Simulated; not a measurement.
**CoSb3: single points about a listed cell**

A set of self-consistent runs on CoSb3 under distortions that keep the symmetry, other functionals, to map its energy surface near the listed cell.

Computed with an electronic-structure code (DFT PBE, scalar-relativistic, plane waves, PAW, unless a step's input says otherwise).

## 1. The starting structure

Symmetry: Im-3, No. 204, cubic system. Conventional cell: a = 9.035 Å, b = 9.035 Å, c = 9.035 Å, α = 90.00°, β = 90.00°, γ = 90.00°. Co (site symmetry -3) is surrounded by 6 Sb at 2.52 Å. Sb (site symmetry m) is surrounded by 2 Co at 2.52 Å and 2 Sb at 2.89 to 2.98 Å.

As a file:

```xyz
16
Lattice="-4.5174 4.5174 4.5174 4.5174 -4.5174 4.5174 4.5174 4.5174 -4.5174" Properties=species:S:1:pos:R:3 pbc="T T T"
Co    2.2587    2.2587    2.2587
Co    2.2587    2.2587   -2.2587
Co   -2.2587    2.2587    2.2587
Co    2.2587   -2.2587    2.2587
Sb    0.0000    3.0275    1.4474
Sb    0.0000    6.0072    1.4474
Sb    4.5174    1.4898    3.0700
Sb    4.5174   -1.4898    3.0700
Sb    1.4474    0.0000    3.0275
Sb    1.4474    0.0000    6.0072
Sb    3.0700    4.5174    1.4898
Sb    3.0700    4.5174   -1.4898
Sb    3.0275    1.4474    0.0000
Sb    6.0072    1.4474    0.0000
Sb    1.4898    3.0700    4.5174
Sb   -1.4898    3.0700    4.5174
```

The structure comes from the Crystallography Open Database.

## 2. Another functional, on a distorted cell: r2SCAN

Against the listed cell: strain xx, yy, zz, yz, xz, xy = +1.0, +1.0, +1.0, +0.0, +0.0, +0.0 %.

Contents of input.yaml:

```yaml
crystal:
  lattice:
    - [-4.563607664, 4.563607664, 4.563607664]
    - [4.563607664, -4.563607664, 4.563607664]
    - [4.563607664, 4.563607664, -4.563607664]
  atoms:
    - { symbol: Co, position: [0.5, 0.5, 0.5], spin: 3.0 }
    - { symbol: Co, position: [0.0, 0.0, 0.5], spin: 3.0 }
    - { symbol: Co, position: [0.5, 0.0, 0.0], spin: 3.0 }
    - { symbol: Co, position: [0.0, 0.5, 0.0], spin: 3.0 }
    - { symbol: Sb, position: [0.4953, 0.1602, 0.3351] }
    - { symbol: Sb, position: [0.8251, 0.1602, 0.6649] }
    - { symbol: Sb, position: [0.5047, 0.8398, 0.6649] }
    - { symbol: Sb, position: [0.1749, 0.8398, 0.3351] }
    - { symbol: Sb, position: [0.3351, 0.4953, 0.1602] }
    - { symbol: Sb, position: [0.6649, 0.8251, 0.1602] }
    - { symbol: Sb, position: [0.6649, 0.5047, 0.8398] }
    - { symbol: Sb, position: [0.3351, 0.1749, 0.8398] }
    - { symbol: Sb, position: [0.1602, 0.3351, 0.4953] }
    - { symbol: Sb, position: [0.1602, 0.6649, 0.8251] }
    - { symbol: Sb, position: [0.8398, 0.6649, 0.5047] }
    - { symbol: Sb, position: [0.8398, 0.3351, 0.1749] }
basis:
  ecutwfc: 500
kpoints:
  mp_grid: { grid: [6, 6, 6] }
hamiltonian:
  xc: r2scan
scf:
  occupations: { method: gaussian, width: 0.05 }
output:
  forces: true
  stress: true
  eigenvalues: true
  populations: true
magnetization:
  spin_polarized: true
```

On the command line:

```console
$ dft run input.yaml --threads 4 --pin off --max-ram 11264MiB --backend cpu --events-out ev --progress --plain --runs-dir out
```

Output (excerpt; [...] marks lines left out):

```text
Warning: RAYON_NUM_THREADS=4 ignored (pool sized by the plan → 4); use --threads N
[...]
Pseudopotentials: kind: paw
Pseudopotential: Co, paw, valence charge 17, recommended cutoff 500 eV (meta_gga), Co.paw
Pseudopotential: Sb, paw, valence charge 15, recommended cutoff 500 eV (meta_gga), Sb.paw
Functional definition: r2SCAN
[...]
Crystal: 16 atoms, lattice volume = 380.176 Å³
Basis set: ecut = 500 eV, 9693 PW (Γ), exchange–correlation on 240×240×240 points (64 copies of the dense FFT grid, shifted against one another)
Bands: 156, of which v1, the nominal top of the filled ones, is band 124 counted from 1 (123 counted from 0)
Symmetry: 24 space group operations
Space group: Im-3 (ITA 204), of the structure as read, at distance tolerance 7.2e-5 Å
Magnetic group: BNS 204.30 (UNI 1532), of the structure as read, at distance tolerance 7.2e-5 Å
k-points: 18 of 216
[...]
Starting moments: Σ|m| = 12 μB on 4 of 16 sites
[...]
SCF iter   1: F=—  HF=-98506.466896 eV  |F-HF|=—  |Δ(HF+E_count)|=         —  Δρ=3.97e-2 (↑3.23e-2 ↓3.97e-2)  dr2=5.62e0  dr2_τ=8.65e-2  dr2_m=3.86e0  M=5.891 μB ∫|m|=10.282 μB  β_m=0.59  ethr=2.04e-3  ⟨swp⟩=4.7  Hψ=30960  notcnv=0
[...]
spin=Collinear: Kerker preconditioning applied to the charge; magnetization (m = ρ↑ − ρ↓) channel mixes plain (no charge-response kernel on spin).
[...]
spin=Collinear: Resta preconditioning applied to the charge; magnetization (m = ρ↑ − ρ↓) channel mixes plain (no charge-response kernel on spin).
[...]
WARN: the starting moments were not kept: the SCF closed with an absolute magnetisation of 7.9e-5 μB, where they sum to 12 μB in size (4 sites). That is at most 0.1 of that sum. Measured as dr2_m measures the in/out step, that magnetisation stands 3.9e-10 eV from none, at or under the [...]
SCF converged after 24 iterations
Magnetization: -0.0000 μB (124.0000 up, 124.0000 down)
Absolute magnetization: 0.0001 μB (∫|ρ↑−ρ↓|, with the PAW one-centre terms)
Spin contamination: 0.0000 ħ² per cell (⟨S²⟩ above its minimum at these occupations)
[...]
Free energy (F): -98517.915930 eV
[...]
E sigma→0 (E₀):  -98517.915930 eV
Entropy (-TS):   -0.000000 eV (-0.000 meV/atom)
Fermi energy:    11.638613 eV
[...]
--- Forces (eV/Å), atoms counted from 1 ---
  atom   1  Co     0.00000000    -0.00000000     0.00000000
  atom   2  Co     0.00000000    -0.00000000    -0.00000000
  atom   3  Co     0.00000000    -0.00000000     0.00000000
  atom   4  Co     0.00000000    -0.00000000    -0.00000000
  atom   5  Sb    -0.00000000    -0.08050921    -0.19527114
  atom   6  Sb     0.00000000     0.08050921    -0.19527114
  atom   7  Sb     0.00000000     0.08050921     0.19527114
  atom   8  Sb    -0.00000000    -0.08050921     0.19527114
[...]
--- Stress (GPa, compression-positive) ---
       -2.018543      -0.000000       0.000000
       -0.000000      -2.018543       0.000000
       -0.000000      -0.000000      -2.018543
  P = ⅓ Tr σ = -2.0185 GPa (-20.185 kbar)
--- Band table (eV; the first three rows and the last of 36) ---
[...]
--- Löwdin populations: 16 sites ---
  site symbol       q [e]    m [muB]
     0     Co     16.7178    -0.0000
     1     Co     16.7178    -0.0000
     2     Co     16.7178    -0.0000
     3     Co     16.7178    -0.0000
     4     Sb     14.9876     0.0000
     5     Sb     14.9876     0.0000
     6     Sb     14.9876     0.0000
     7     Sb     14.9876     0.0000
     8     Sb     14.9876     0.0000
     9     Sb     14.9876     0.0000
    10     Sb     14.9876     0.0000
    11     Sb     14.9876     0.0000
    12     Sb     14.9876     0.0000
    13     Sb     14.9876     0.0000
    14     Sb     14.9876     0.0000
    15     Sb     14.9876     0.0000
  spilling = 0.005151 (of n_electrons = 248.000000)
```

It took 3.7 min on 4 threads of Arm Neoverse V1, shared host; peak memory 3.7 GiB.

Site by site:

```csv
atom,Löwdin electrons
Co1,16.72
Co2,16.72
Co3,16.72
Co4,16.72
Sb5,14.99
Sb6,14.99
Sb7,14.99
Sb8,14.99
Sb9,14.99
Sb10,14.99
Sb11,14.99
Sb12,14.99
Sb13,14.99
Sb14,14.99
Sb15,14.99
Sb16,14.99
```

The Löwdin counts miss 1.28 of the 248 electrons, which the atomic orbitals do not span, so they are no charges.

## 3. Strain and moves within the space group

The change: strain xx, yy, zz, yz, xz, xy = -3.1, -3.1, -3.1, +0.0, +0.0, +0.0 %; atoms moved by 0.03 Å root mean square, at most 0.03 Å.

Contents of input.yaml:

```yaml
crystal:
  lattice:
    - [-4.377041109, 4.377041109, 4.377041109]
    - [4.377041109, -4.377041109, 4.377041109]
    - [4.377041109, 4.377041109, -4.377041109]
  atoms:
    - { symbol: Co, position: [0.5, 0.5, 0.5] }
    - { symbol: Co, position: [0.0, 0.0, 0.5] }
    - { symbol: Co, position: [0.5, 0.0, 0.0] }
    - { symbol: Co, position: [0.0, 0.5, 0.0] }
    - { symbol: Sb, position: [0.5001862254, 0.1614676055, 0.3387186199] }
    - { symbol: Sb, position: [0.8227489857, 0.1614676055, 0.6612813801] }
    - { symbol: Sb, position: [0.4998137746, 0.8385323945, 0.6612813801] }
    - { symbol: Sb, position: [0.1772510143, 0.8385323945, 0.3387186199] }
    - { symbol: Sb, position: [0.3387186199, 0.5001862254, 0.1614676055] }
    - { symbol: Sb, position: [0.6612813801, 0.8227489857, 0.1614676055] }
    - { symbol: Sb, position: [0.6612813801, 0.4998137746, 0.8385323945] }
    - { symbol: Sb, position: [0.3387186199, 0.1772510143, 0.8385323945] }
    - { symbol: Sb, position: [0.1614676055, 0.3387186199, 0.5001862254] }
    - { symbol: Sb, position: [0.1614676055, 0.6612813801, 0.8227489857] }
    - { symbol: Sb, position: [0.8385323945, 0.6612813801, 0.4998137746] }
    - { symbol: Sb, position: [0.8385323945, 0.3387186199, 0.1772510143] }
basis:
  ecutwfc: 420
kpoints:
  mp_grid: { grid: [6, 6, 6] }
hamiltonian:
  xc: pbe
scf:
  occupations: { method: gaussian, width: 0.05 }
output:
  forces: true
  stress: true
  eigenvalues: true
```

On the command line:

```console
$ dft run input.yaml --threads 4 --pin off --max-ram 11264MiB --backend cpu --events-out ev --progress --plain --runs-dir out
```

Output (excerpt; [...] marks lines left out):

```text
Warning: RAYON_NUM_THREADS=4 ignored (pool sized by the plan → 4); use --threads N
[...]
Pseudopotentials: kind: paw
Pseudopotential: Co, paw, valence charge 17, recommended cutoff 420 eV (normal), Co.paw
Pseudopotential: Sb, paw, valence charge 15, recommended cutoff 420 eV (normal), Sb.paw
Functional definition: PBE
[...]
Crystal: 16 atoms, lattice volume = 335.430 Å³
Basis set: ecut = 420 eV, 6531 PW (Γ), exchange–correlation on 108×108×108 points (8 copies of the dense FFT grid, shifted against one another)
Bands: 149, of which v1, the nominal top of the filled ones, is band 124 counted from 1 (123 counted from 0)
Symmetry: 24 space group operations
Space group: Im-3 (ITA 204), of the structure as read, at distance tolerance 6.9e-5 Å
k-points: 18 of 216
[...]
SCF converged after 10 iterations
Free energy (F): -98319.400695 eV
[...]
E sigma→0 (E₀):  -98319.400594 eV
Entropy (-TS):   -0.000203 eV (-0.013 meV/atom)
Fermi energy:    14.079856 eV
[...]
--- Forces (eV/Å), atoms counted from 1 ---
  atom   1  Co     0.00000000    -0.00000000     0.00000000
  atom   2  Co     0.00000000    -0.00000000    -0.00000000
  atom   3  Co     0.00000000    -0.00000000     0.00000000
  atom   4  Co     0.00000000    -0.00000000     0.00000000
  atom   5  Sb    -0.00000000    -0.73601435    -0.35384921
  atom   6  Sb     0.00000000     0.73601435    -0.35384921
  atom   7  Sb     0.00000000     0.73601435     0.35384921
  atom   8  Sb    -0.00000000    -0.73601435     0.35384921
[...]
--- Stress (GPa, compression-positive) ---
       14.229903      -0.000000       0.000000
       -0.000000      14.229903       0.000000
       -0.000000      -0.000000      14.229903
  P = ⅓ Tr σ = 14.2299 GPa (142.299 kbar)
--- Band table (eV; the first three rows and the last of 18) ---
[...]
```

Run time: 20 s. Hardware: 4 threads of Arm Neoverse V1, shared host; peak memory 1.6 GiB.

## 4. Functional and cell changed: PBEsol

Against the listed cell: strain xx, yy, zz, yz, xz, xy = +0.1, +0.1, +0.1, +0.0, +0.0, +0.0 %; atoms moved by 0.03 Å root mean square, at most 0.03 Å.

Contents of input.yaml:

```yaml
crystal:
  lattice:
    - [-4.521054227, 4.521054227, 4.521054227]
    - [4.521054227, -4.521054227, 4.521054227]
    - [4.521054227, 4.521054227, -4.521054227]
  atoms:
    - { symbol: Co, position: [0.5, 0.5, 0.5] }
    - { symbol: Co, position: [0.0, 0.0, 0.5] }
    - { symbol: Co, position: [0.5, 0.0, 0.0] }
    - { symbol: Co, position: [0.0, 0.5, 0.0] }
    - { symbol: Sb, position: [0.5001086798, 0.1638572431, 0.3362514367] }
    - { symbol: Sb, position: [0.8276058064, 0.1638572431, 0.6637485633] }
    - { symbol: Sb, position: [0.4998913202, 0.8361427569, 0.6637485633] }
    - { symbol: Sb, position: [0.1723941936, 0.8361427569, 0.3362514367] }
    - { symbol: Sb, position: [0.3362514367, 0.5001086798, 0.1638572431] }
    - { symbol: Sb, position: [0.6637485633, 0.8276058064, 0.1638572431] }
    - { symbol: Sb, position: [0.6637485633, 0.4998913202, 0.8361427569] }
    - { symbol: Sb, position: [0.3362514367, 0.1723941936, 0.8361427569] }
    - { symbol: Sb, position: [0.1638572431, 0.3362514367, 0.5001086798] }
    - { symbol: Sb, position: [0.1638572431, 0.6637485633, 0.8276058064] }
    - { symbol: Sb, position: [0.8361427569, 0.6637485633, 0.4998913202] }
    - { symbol: Sb, position: [0.8361427569, 0.3362514367, 0.1723941936] }
basis:
  ecutwfc: 420
kpoints:
  mp_grid: { grid: [6, 6, 6] }
hamiltonian:
  xc: pbesol
scf:
  occupations: { method: gaussian, width: 0.05 }
output:
  forces: true
  stress: true
  eigenvalues: true
```

On the command line:

```console
$ dft run input.yaml --threads 4 --pin off --max-ram 11264MiB --backend cpu --events-out ev --progress --plain --runs-dir out
```

Output (excerpt; [...] marks lines left out):

```text
Warning: RAYON_NUM_THREADS=4 ignored (pool sized by the plan → 4); use --threads N
[...]
Pseudopotentials: kind: paw
Pseudopotential: Co, paw, valence charge 17, recommended cutoff 420 eV (normal), Co.paw
Pseudopotential: Sb, paw, valence charge 15, recommended cutoff 420 eV (normal), Sb.paw
Functional definition: PBEsol
[...]
Crystal: 16 atoms, lattice volume = 369.640 Å³
Basis set: ecut = 420 eV, 7155 PW (Γ), exchange–correlation on 108×108×108 points (8 copies of the dense FFT grid, shifted against one another)
Bands: 149, of which v1, the nominal top of the filled ones, is band 124 counted from 1 (123 counted from 0)
Symmetry: 24 space group operations
Space group: Im-3 (ITA 204), of the structure as read, at distance tolerance 7.2e-5 Å
k-points: 18 of 216
[...]
SCF converged after 10 iterations
Free energy (F): -97272.378835 eV
[...]
E sigma→0 (E₀):  -97272.378648 eV
Entropy (-TS):   -0.000375 eV (-0.023 meV/atom)
Fermi energy:    12.024447 eV
[...]
--- Forces (eV/Å), atoms counted from 1 ---
  atom   1  Co     0.00000000    -0.00000000    -0.00000000
  atom   2  Co     0.00000000    -0.00000000    -0.00000000
  atom   3  Co     0.00000000    -0.00000000     0.00000000
  atom   4  Co     0.00000000    -0.00000000    -0.00000000
  atom   5  Sb    -0.00000000    -0.25903586    -0.43465770
  atom   6  Sb     0.00000000     0.25903586    -0.43465770
  atom   7  Sb     0.00000000     0.25903586     0.43465770
  atom   8  Sb    -0.00000000    -0.25903586     0.43465770
[...]
--- Stress (GPa, compression-positive) ---
       -1.488885      -0.000000      -0.000000
       -0.000000      -1.488885       0.000000
       -0.000000      -0.000000      -1.488885
  P = ⅓ Tr σ = -1.4889 GPa (-14.889 kbar)
--- Band table (eV; the first three rows and the last of 18) ---
[...]
```

It took 25 s on 4 threads of Arm Neoverse V1, shared host; peak memory 1.7 GiB.

## 5. Results

| step | case | energy (meV/atom) | pressure (GPa) | largest force (eV/Å) | gap on the mesh (eV) |
| --- | --- | --- | --- | --- | --- |
|  | listed cell, run earlier | 0 | 2.5 | 0.19 | 0.15 |
| 2 | another functional, on a distorted cell: r2SCAN | n/a | -2.0 | 0.21 | 0.30 |
| 3 | strain and moves within the space group | +113.9 | 14.2 | 0.82 | 0.10 |
| 4 | functional and cell changed: PBEsol | n/a | -1.5 | 0.51 | 0.03 |

Energies are counted from the listed cell, with the smearing taken to zero. Other atoms or functionals have another zero of energy (n/a). 

At the listed geometry the pressure is 2.5 GPa and the largest force 0.19 eV/Å: not this functional's equilibrium. No comparable point lies below the listed cell. Spin-orbit coupling is left out, which matters for the bands of Sb. A spin-polarised run here lost its starting moments, which speaks against magnetism, though one start doesn't rule it out.
